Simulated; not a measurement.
E(M) for ScAg (Pm-3m)

The geometry is a structure as deposited in COD, held fixed and not relaxed.

Common settings: PBEsol, 10×10×10 k mesh, Fermi–Dirac smearing of 0.03 eV. PAW means the program on its default frozen-core files; LAPW is all-electron LAPW. Site moments are integrated in spheres about the atoms, whose radii differ between the methods.

The reference run was typed so:

```yaml
crystal:
  lattice:
    - [3.412, 0.0, 0.0]
    - [0.0, 3.412, 0.0]
    - [0.0, 0.0, 3.412]
  atoms:
    - { symbol: Sc, position: [0.5, 0.5, 0.5], spin: 1.0 }
    - { symbol: Ag, position: [0.0, 0.0, 0.0] }
magnetization:
  spin_polarized: true
kpoints:
  mp_grid: { grid: [10, 10, 10] }
scf:
  occupations: { method: fermi_dirac, width: 0.03 }
  lower_state_search: "off"
hamiltonian:
  xc: pbesol
  pseudopotentials: { kind: paw }
output:
  forces: true
  stress: true
  eigenvalues: true
  populations: true
  dos: { projected: true, de: 0.1, e_range: [-8, 5] }
  write_density: true
  write_potential: true
  elf: true
  volumetric_format: npy
```

Command: `dft run input.yaml --threads 1 --pin off --max-ram 3072MiB --backend cpu --events-out ev --progress --plain --runs-dir out`

The input for «total moment held at 1 μB» by PAW differs from it in these lines, output keys apart:

```diff
+  initial_magnetization: 1.0
+  spin_locking: { lock_magnetization: hard }
```

The input for «total moment held at 1 μB» by LAPW differs from it in these lines, output keys apart:

```diff
+  initial_magnetization: 1.0
+  spin_locking: { lock_magnetization: hard }
-  pseudopotentials: { kind: paw }
+  pseudopotentials: { kind: all_electron, lapw: { basis_error: 0.001 } }
```

Each run fixes M = N↑ − N↓ with two Fermi levels; the holding field B = (E_F↑ − E_F↓)/2μB is the slope of the free energy against M over μB. Energies count from each method's free run. The held moment starts spread evenly over Sc1.

The free PAW run: The moments died out: the run ends unmagnetised.

```csv
M (μB/cell),ΔF PAW (meV/cell),ΔF LAPW (meV/cell),"B, PAW (T)","largest site moment, PAW (μB)","pressure, PAW (GPa)"
0.00,0.0,–,–,0.00,-2.2
0.10,+1.9,–,?,0.04,-2.2
0.20,+7.4,+7.4,+1234,0.09,-2.2
0.35,+21.4,–,+1985,0.17,-2.2
0.50,+41.9,+41.8,+2748,0.24,-2.2
0.75,+95.9,+95.8,+4743,0.36,-2.0
1.00,+168.9,+168.7,+5334,0.48,-1.5
1.40,+315.2,+314.8,?,0.67,-0.6
```

Question: Fill in "B, PAW (T)" for the row "1.40".

Answer: +7778.

Question: Give the missing entry: row "0.10", column "B, PAW (T)".

Answer: +651.

Question: The unpolarised density of states at the Fermi level, averaged over the smearing, is 1.59 states/eV per cell. What Stoner enhancement follows from the smallest held moment?

Answer: S = M/(μB·B·N) = 0.10/(0.0377 eV × 1.59/eV) ≈ 1.7, so I·N/2 ≈ 0.40; the Stoner criterion for ferromagnetism asks for 1. On this mesh S is a rough figure.

Question: Fit ΔF = E₀ + a₂M² + a₄M⁴ to the PAW points up to M = 1.00 μB, leaving out M = 0.75. What does the fit give, and how well does it predict the point left out?

Answer: E₀ = +0.4 meV, a₂ = +167.26 meV/μB², a₄ = +1.261 meV/μB⁴, with a worst miss of 0.6 meV. At M = 0.75 it gives +94.8 meV against the computed +95.9. Since a₂ > 0 the fit has its minimum at M = 0.

Question: Check μB·B = dF/dM between M = 0.50 and 0.75 μB with the PAW numbers.

Answer: ΔF/ΔM = +54.1 meV / 0.25 = +216.2 meV per μB, which is +3735 T with μB = 0.05788 meV/T. The mean of the two holding fields is +3746 T. The slope equals the mean of B over the step, so the two agree where B(M) is nearly straight between its ends, and here they lie within a tenth of each other.

Separate runs put a uniform field on the spins (g = 2):

```json
{"field (T)": "500", "M PAW (μB/cell)": "0.077", "M LAPW (μB/cell)": "0.077"}
{"field (T)": "1000", "M PAW (μB/cell)": "0.158", "M LAPW (μB/cell)": "0.158"}
```

The PAW files were made with PBE; the program remakes their cores once for the run's functional and then keeps them frozen. The runs typed with the search for lower states off end where their start leads. The magnetic state is the one that this cell and start allow. It needn't be the compound's measured order, which may need a larger cell or be absent.

Timing: 19 timed runs behind this (inputs of 2 atoms) needed 3 to 38 s of wall time each (median 7.4 s), on one thread of Arm Neoverse V1. The hosts were shared, and the program was a development build.
